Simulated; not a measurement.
**GaAs: the effect of functional**

The system is GaAs.

```
As Ga
1.0
    -2.46142    2.61404    1.47487
     2.46142   -2.61404    1.47487
     2.46142    2.61404   -1.47487
As Ga
1 1
Cartesian
  0.0000 0.0000 2.8094
  0.0000 2.6140 0.3011
```

Measurements of this composition are mostly on another form, of space group No. 216.

The cell isn't the ideal one: volume scaled by 0.98.

Alike in all runs:

```yaml
Program: an electronic-structure code
Task: single point
Potentials_or_basis: all-electron LAPW, scalar-relativistic
Cutoff: 258 eV (chosen from the basis error)
Basis_error_allowed: 0.001 eV/atom
k_mesh: 10 × 10 × 10
Occupations: fermi-dirac, width 0.05 eV
Spin: no spin polarisation
```

```csv
functional,pressure (GPa),largest force (eV/Å)
LDA,-4.4,0.03
PBEsol,?,?
r2SCAN,-1.3,0.05
```

**Question.** What does the run with functional PBEsol give?

**Answer.** Pressure -2.5 GPa; largest force 0.02 eV/Å.

Wall-clock times with 2 atoms in the input: PBEsol single point, 1.9 min; LDA single point, 1.9 min; r2SCAN single point, 2 min. They ran on one thread of Arm Neoverse N1. Each time covers all that its run computed. The hosts were shared with other jobs. The program was a development build.
